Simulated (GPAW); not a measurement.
The system is Ta2CN.

```
CELL_PARAMETERS angstrom
3.14677 0.00000 0.00000
0.00000 3.14677 0.00000
0.00000 0.00000 4.45770
ATOMIC_POSITIONS crystal
Ta 0.50000 0.50000 0.50000
Ta 0.00000 0.00000 0.00000
N 0.50000 0.50000 0.00000
C 0.00000 0.00000 0.50000
```

The cell comes from a database or a generator and needn't be the stable form of this composition.

Base run:

```yaml
Program: GPAW 26.7.0
Functional: PBEsol
Potentials_or_basis: PAW data sets generated in the run's folder for this functional
Cutoff: 800 eV
Basis: pw
k_mesh: 7 × 7 × 5
Occupations: fermi-dirac, width 0.05 eV
Spin: no spin polarisation
Hubbard_terms: Ta d U = 2 eV
```

Its results: pressure -5.0 GPa.

The run is repeated on the same cell with these changes: hubbard terms from Ta d U = 2 eV to none. What comes out?

Pressure -9.8 GPa.

Caveats: U without spin polarisation on a metal has little footing (some runs).

Not every run made on this cell is shown here.

Wall-clock times with 4 atoms in the input: PBEsol band structure, 49 s; PBEsol+U band structure, 50 s. They ran on one thread of AMD EPYC 9R45 (Zen 5). The times give a sense of scale, and aren't a controlled comparison. The hosts were shared with other jobs, which can slow a run.
